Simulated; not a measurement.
## W₂SeS₃ (P3m1)

The calculation used an electronic-structure code, DFT r2SCAN, scalar-relativistic, plane waves, PAW.

Cutoff 500 eV; k points 12×12×1 on the computed 12-atom cell (Γ-centred); Gaussian smearing, width 0.02 eV; no spin polarisation.

The structure is relaxed at this level of theory with its symmetry kept. Whether it is the stable form of this composition wasn't checked.

```
W Se S
1.0
     3.21272    0.00000    0.00000
    -1.60636    2.78230    0.00000
     0.00000    0.00000   35.26763
W Se S
4 2 6
Direct
  0.66667 0.33333 0.09430
  0.66667 0.33333 0.46955
  0.00000 0.00000 0.27879
  0.00000 0.00000 0.66028
  0.00000 0.00000 0.42137
  0.00000 0.00000 0.51774
  0.66667 0.33333 0.32272
  0.66667 0.33333 0.70418
  0.00000 0.00000 0.05039
  0.00000 0.00000 0.13822
  0.66667 0.33333 0.23487
  0.66667 0.33333 0.61634
```

Formation energy from the elements' standard states (uncorrected)?

-0.819 eV/atom.

Generalised Kohn–Sham band gap?

1.05 eV, direct at K.

Löwdin character of the top 1 eV of the valence band?

W 5d 60 %, Se 4p 26 %, S 3p 9 %.

Löwdin character of the lowest 1 eV of the conduction band?

W 5d 64 %, S 3p 27 %.

Electron masses at the edge by Cartesian direction of the standard setting (m_e; degenerate bands sorted by energy; no spin-orbit coupling)?

x: 0.29, 0.28, 0.27; y: 0.29, 0.28, 0.27; z: over 30, over 30, over 30.

Hole masses at the edge by Cartesian direction of the standard setting (m_e; degenerate bands sorted by energy; no spin-orbit coupling)?

x: 0.47; y: 0.47; z: over 30.

Spin-orbit coupling is left out, which matters for the bands of heavy elements. Each cell of W2SeS3 holds layers, and where no dispersion correction was added their binding is poorly described.

Cost: 3 runs of about 18 core-minutes in all, on Arm Neoverse V2 (shared hosts).